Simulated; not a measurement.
# SiOs: how the settings move a relaxation

Aim: see which settings change the result for SiOs, by how much, and at what cost.

Computed with an electronic-structure code (reference: DFT, r2SCAN, PAW with the program's default frozen-core files, scalar-relativistic; relaxation of cell and atoms, unless a step's input says otherwise).

1 further run of the same task is left out (it didn't finish).

### Step 1. The system as given

The structure is cubic, space group Pm-3m (No. 221). Conventional cell: a = 2.938 Å, b = 2.938 Å, c = 2.938 Å, α = 90.00°, β = 90.00°, γ = 90.00°. Si (site symmetry m-3m) has 8 Os at 2.54 Å as nearest neighbours. Os (site symmetry m-3m) has 8 Si at 2.54 Å as nearest neighbours.

Structure file:

```cif
data_structure
_symmetry_space_group_name_H-M 'P 1'
_symmetry_Int_Tables_number 1
_cell_length_a 2.9378
_cell_length_b 2.9378
_cell_length_c 2.9378
_cell_angle_alpha 90.000
_cell_angle_beta 90.000
_cell_angle_gamma 90.000
_cell_volume 25.35
loop_
_atom_site_label
_atom_site_type_symbol
_atom_site_fract_x
_atom_site_fract_y
_atom_site_fract_z
_atom_site_occupancy
Si1 Si 0.50000 0.50000 0.50000 1
Os1 Os 0.00000 0.00000 0.00000 1
```

### Step 2. The reference run

Input file input.yaml:

```yaml
crystal:
  lattice:
    - [2.937789, 0.0, 0.0]
    - [0.0, 2.937789, 0.0]
    - [0.0, 0.0, 2.937789]
  atoms:
    - { symbol: Si, position: [0.5, 0.5, 0.5] }
    - { symbol: Os, position: [0.0, 0.0, 0.0] }
kpoints:
  mp_grid: { grid: [14, 14, 14] }
scf:
  occupations: { method: fermi_dirac, width: 0.08 }
hamiltonian:
  xc: r2scan
  pseudopotentials: { kind: paw }
relax:
  f_tol: 0.002
  max_steps: 80
  cell: {}
output:
  forces: true
  stress: true
  write_density: true
  write_potential: true
  elf: true
  volumetric_format: npy
```

Command:

```bash
$ dft run input.yaml --threads 1 --pin off --max-ram 2560MiB --backend cpu --events-out ev --progress --plain --runs-dir out
```

### Step 3. Variant: xc_grid 2

input.yaml: that of step 2 with these lines changed.

```diff
@@ -22,5 +22,3 @@
   stress: true
-  write_density: true
-  write_potential: true
-  elf: true
-  volumetric_format: npy
+basis:
+  xc_grid: 2
```

Q: Predict the outcome of this session. Wanted: for each run, ending; energy change; pressure; gap; force.

**Answer**, as computed:

```tsv
run	ending	energy change	pressure (GPa)	gap (eV)	force (eV/Å)	cycles	time
reference	converged	0	0.0	0.00	0.00	18	18 s
1: xc_grid 2	converged	0.0 meV/atom	0.0	0.00	0.00	18	15 s
```

Times don't compare one to one where runs were asked for different outputs or read a saved state (see the inputs); cycles may leave out searches for a lower state.

What this shows: Changing the numerical grids leaves the energy as it was (0.0 meV/atom). The reference leaves spin out although Os can carry a moment, so its state need not be the lowest.

Of two timed runs behind this (inputs of 2 atoms), the shorter took 15 s of wall time and the longer 18 s, on one thread of Intel Xeon Platinum 8259CL (Skylake/Cascade Lake). For example: r2SCAN relaxation, 18 s. The hosts were shared, and the program was a development build.
